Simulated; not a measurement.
**WS2 (P-6m2), one atom moved over a plane**

All numbers below come from DFT PBEsol, scalar-relativistic, plane waves, PAW. Settings: plane waves to 420 eV, k-mesh 12×12×2 (Γ-centred), Gaussian smearing 0.05 eV. Spin–orbit coupling is left out, which can shift energies with elements as heavy as these. No spin polarisation. Energies are free energies at this smearing, counted from the undisturbed cell; pressure is positive in compression.

Reference structure (relaxed at this level; this form isn't the usual structure):

```xyz
3
Lattice="3.1458 0.0000 0.0000 -1.5729 2.7243 0.0000 0.0000 0.0000 16.9534" Properties=species:S:1:pos:R:3 pbc="T T T"
W     0.0000    1.8162    0.0000
S     1.5729    0.9081   15.3865
S     1.5729    0.9081    1.5669
```

The cell holds layers and no dispersion correction was added, so their binding is poorly described.

Atom 1 (W) is moved by p along (1.000, 0.000, 0.000) and q along (0.000, 1.000, 0.000) (Å), all else fixed. Points are written (p, q).

p was sampled at -0.200, -0.100, 0.000, 0.100, 0.200 and q at -0.200, -0.100, 0.000, 0.100, 0.200.

Q: Where on the computed points is the energy highest, and how high?

A: At (-0.200, -0.200), (0.200, -0.200): 0.89 eV/cell.

Q: Away from (0, 0), which computed point is lowest?

A: (0.000, -0.100): 0.11 eV/cell.

The map, in eV/cell:

```
 p \ q  -0.200  -0.100  0.000  0.100  0.200
-0.200    0.89    0.56   0.44   0.52   0.83
-0.100    0.54    0.22   0.11   0.22   0.55
 0.000    0.42    0.11   0.00   0.11   0.45
 0.100    0.54    0.22   0.11   0.22   0.55
 0.200    0.89    0.56   0.44   0.52   0.83
```

Run times: 15 of the runs behind this (PBEsol single point; inputs of 3 atoms) took 6.4 to 24 s of wall time each (median 16 s), on 2 threads of Arm Neoverse V1. Launch command: `dft run input.yaml --threads 2 --pin off --max-ram 5120MiB --backend cpu --events-out ev --progress --plain --runs-dir out`. The hosts were shared, so the times are rough. The program was a development build.
